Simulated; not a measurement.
Runs of the program on Ag. Symmetry: Fm-3m, No. 225, cubic system. The conventional cell has a = 4.085 Å, b = 4.085 Å, c = 4.085 Å, α = 90.00°, β = 90.00°, γ = 90.00°. Ag (site symmetry m-3m) is surrounded by 12 Ag at 2.89 Å.

```tsv
task	level	cell	cutoff (eV)	basis error allowed	gap on the mesh (eV)	pressure (GPa)	V0 of scaled cells (Å³/atom)	B0 (GPa)
equation of state	r2SCAN	as given	-	0.001 eV/atom	-	-	17.25	101
equation of state	PBEsol	as given	-	0.0005 eV/atom	-	-	16.61	(b)
single point	PBEsol	cell strained at random at fixed volume	250	0.001 eV/atom	none	-2.5	-	-
band structure	r2SCAN	as given	240	0.001 eV/atom	-	1.2	-	-
single point	PBEsol	as given	240	0.001 eV/atom	none	(a)	-	-
```

Alike in all rows: potentials or basis all-electron LAPW, scalar-relativistic; no spin polarisation; k mesh 11 × 11 × 11; smearing fermi-dirac 0.05 eV.

Task: Fill in the values left out.

Result: (a) -2.9; (b) 120.

A k mesh can miss the band edges, and the runs leave out spin-orbit coupling on Ag.

A gap of «none» marks a metal or a gap under the smearing width.

Time and hardware: 5 timed runs behind this needed 3.4 to 36 s of wall time each (median 26 s), on one thread of various Arm Neoverse and Intel Xeon processors. The hosts were shared with other jobs. The program was a development build.
